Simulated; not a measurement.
An 8-atom cell of LaF3 started from a crystallographic database, relaxed with r2SCAN: 5 runs in a plane-wave code, each a construction of maximally localised Wannier functions. Space group P6_3/mmc (No. 194), hexagonal; conventional cell a = 4.159 Å, c = 7.341 Å, 13.74 Å³ an atom. La is surrounded by 11 F at 2.40–2.71 Å; F is surrounded by 3 La at 2.40 Å; F is surrounded by 4 La at 2.42–2.71 Å and 1 F at 2.50 Å. Calculated for a static, non-magnetic cell.

```xyz
8
Lattice="4.1587 0.0000 0.0000 -2.0793 3.6015 0.0000 0.0000 0.0000 7.3409" Properties=species:S:1:pos:R:3 pbc="T T T"
La    0.0000    2.4010    1.8352
La    2.0793    1.2005    5.5057
F     0.0000    0.0000    1.8352
F     0.0000    0.0000    5.5057
F     0.0000    2.4010    4.2580
F     2.0793    1.2005    0.5876
F     0.0000    2.4010    6.7533
F     2.0793    1.2005    3.0829
```

Windows count from the top of the filled bands; a dash means that no such window was set (without an outer window there is no disentanglement).

| functional | SCF mesh | trial orbitals | functions | mesh | window (eV) | frozen (eV) | Ω total (Å²) | Ω invariant (Å²) | largest spread (Å²) | least projectability | interpolation miss of the model's filled bands (eV, to the nearest computed level) |
| --- | --- | --- | --- | --- | --- | --- | --- | --- | --- | --- | --- |
| PBE | 6×6×4 | F s, F p | 24 | 6×6×2 | – | – | 16.10 | 14.70 | 0.79 | 0.87 | 0.006 |
| PBE | 6×6×4 | F s, F p | 24 | 6×6×4 | – | – | 16.38 | 15.02 | 0.79 | 0.87 | 0.001 |
| PBE | 6×6×4 | F p | 18 | 6×6×2 | – | – | 15.03 | 14.94 | 1.01 | 0.94 | 0.006 |
| r2SCAN | 6×6×4 | F s, F p | 24 | 6×6×2 | – | – | 15.57 | 14.15 | 0.77 | 0.88 | 0.006 |
| r2SCAN | 6×6×4 | F p | 18 | 6×6×2 | – | – | 14.58 | 14.50 | 0.98 | 0.94 | 0.006 |

For F s, F p with PBE the spread goes 16.10 Å² (6×6×2), 16.38 Å² (6×6×4): finite differences on a coarse mesh understate it.

Spin-orbit coupling is left out.

Cost: 5 timed runs behind this (inputs of 8 atoms) took 6.5 to 12 s of wall time each (median 8.8 s), on 4 threads of Arm Neoverse V1. Launch command: `dft run input.yaml --threads 4 --pin off --max-ram 5529MiB --backend cpu --events-out ev --progress --plain --runs-dir out`. The hosts were shared with other jobs. The program was a development build.
